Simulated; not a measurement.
Trends among crystals of one structure type (Fm-3m)

All 4 crystals share space group Fm-3m (No. 225) and the same kinds of sites, 3 atoms in the primitive cell. They are database entries and needn't be the stable phases. The set is a selection: crystals with gaps under 0.25 eV or edges off the refined points were left out. Cells are relaxed by PAW under the functional.

Quantity: Kohn-Sham band edges (the gap between refined extrema, the direct gap on the fine mesh). Level: PBEsol, all-electron LAPW, scalar-relativistic.

| crystal | cell (conventional) | fine k mesh | smearing (eV) | gap (eV) | least direct gap (eV) | electron conductivity mass (mₑ) | ε∞ without local fields (PAW) |
| --- | --- | --- | --- | --- | --- | --- | --- |
| K₂Se | a = 7.610 Å | 8×8×8 | none | 2.11 | 2.27 | 0.315 | 3.85 |
| SrCl₂ | a = 6.911 Å | 8×8×8 | none | ? | ? | ? | ? |
| Na₂Te | a = 7.245 Å | 8×8×8 | none | 2.02 | 2.02 | 0.207 | 4.96 |
| Rb₂Te | a = 8.426 Å | 8×8×8 | none | 1.90 | 2.15 | 0.292 | 4.11 |

Task: What did the calculation give for SrCl₂?

Result: gap = 5.25 eV, least direct gap = 5.34 eV, electron conductivity mass = 0.372 mₑ, ε∞ without local fields (PAW) = 3.34.

Keep in mind: no spin-orbit coupling on heavy atoms; semilocal gaps are low, and light masses and ε∞ follow the gap; other valleys lie close above the edge, and their spacing can be off by tenths of an eV (SrCl₂).

Time and hardware: 12 timed runs behind this (inputs of 3 atoms) took 2.4 s to 1.7 min of wall time each (median 17 s), on 2 threads of various Arm Neoverse and Intel Xeon processors. Launch command: `dft run input.yaml --threads 2 --pin off --max-ram 6144MiB --backend cpu --events-out ev --progress --plain --runs-dir out`. The hosts were shared with other jobs. The program was a development build.
